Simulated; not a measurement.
A (001) slab of TiAl (P4/mmm (No. 123)), 5 planes, outer planes Ti (top) and Ti (bottom), with 5 atoms (Ti3Al2) in a surface cell of A = 7.899 Å², as cut from the bulk:

```
CELL_PARAMETERS angstrom
2.81056 0.00000 0.00000
0.00000 2.81056 0.00000
0.00000 0.00000 23.13000
ATOMIC_POSITIONS crystal
Ti 0.00000 0.00000 0.32425
Al 0.50000 0.50000 0.41213
Ti 0.00000 0.00000 0.50000
Al 0.50000 0.50000 0.58787
Ti 0.00000 0.00000 0.67575
```

These are results of an electronic-structure code, DFT r2SCAN, scalar-relativistic, plane waves, PAW, not measurements. Cutoff 500 eV; k points 12×12×1 on the computed 5-atom cell (Γ-centred); Gaussian smearing, width 0.10 eV; no spin polarisation. The cell repeats along c with a dipole correction in the vacuum.

The relaxed slab holds 2 formula units of TiAl and 1 further Ti. Against those formula units in the bulk and the further Ti in its standard state it lies 2.384 eV higher. The formation energy of TiAl from the standard states is -0.906 eV a formula unit (uncorrected, no zero-point or thermal terms).

Q: Over what range can the chemical potential of Ti vary, and what is the surface energy at both ends?

A: In contact with the bulk, μ(Ti) + μ(Al) is fixed. With Δμ counted from the standard states, Δμ(Ti) ≤ 0 keeps elemental Ti from forming, and Δμ(Al) ≤ 0 requires Δμ(Ti) ≥ ΔH = -0.906 eV. Other compounds of Ti and Al can narrow this range. Then γ, the mean of both faces, = [2.384 eV − 1.00·Δμ(Ti)]/(2A). At the Ti-rich end (Δμ = 0): 2.384/(2 × 7.899) × 16.02 = 2.42 J/m². At the Ti-poor end: (2.384 + 0.906)/(2 × 7.899) × 16.02 = 3.34 J/m².

Q: How does its energy depend on growth conditions?

A: It carries an excess of Ti, so its energy falls by 1.01 J/m² for each eV that μ(Ti) rises: Ti-rich conditions lower it; whether it appears depends on the other terminations.

Time and hardware: 6 of the runs behind this took 4.1 s to 5 min of wall time each (median 46 s), on 1 to 4 threads of Arm Neoverse N1 (where recorded). Among them: r2SCAN single point (2 runs, 2 to 5 atoms), 17 to 76 s each on one thread; r2SCAN cell relaxation (2 atoms), 1.8 min on one thread; r2SCAN relaxation (5 atoms), 5 min on one thread. Each time covers all that its run computed. Some hosts were shared, and the program was a development build.
